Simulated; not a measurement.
Ta2CN:

```
Ta N C
1.0
     3.14677    0.00000    0.00000
     0.00000    3.14677    0.00000
     0.00000    0.00000    4.45770
Ta N C
2 1 1
Direct
  0.50000 0.50000 0.50000
  0.00000 0.00000 0.00000
  0.50000 0.50000 0.00000
  0.00000 0.00000 0.50000
```

The cell comes from a database or a generator and needn't be the stable form of this composition.

Base run:

```yaml
Program: an electronic-structure code
Functional: PBEsol
Potentials_or_basis: all-electron LAPW, scalar-relativistic
Cutoff: 323 eV
Density_cutoff: 1290 eV
Basis_error_allowed: 0.002 eV/atom
k_mesh: 8 × 8 × 6
Occupations: fermi-dirac, width 0.05 eV
Spin: no spin polarisation
```

Its results: pressure -10.2 GPa.

The run is repeated on the same cell with these changes: functional from PBEsol to LDA. What comes out?

Pressure -16.3 GPa.

LDA binds more tightly than PBEsol, so the same cell stands under less pressure.

Not every run made on this cell is shown here.

Wall-clock times with 4 atoms in the input: PBEsol band structure, 35 s; LDA band structure, 37 s. They ran on 2 threads of AMD EPYC 7R43 (Zen 3). This isn't a like-for-like benchmark. The hosts were shared with other jobs. The program was a development build.
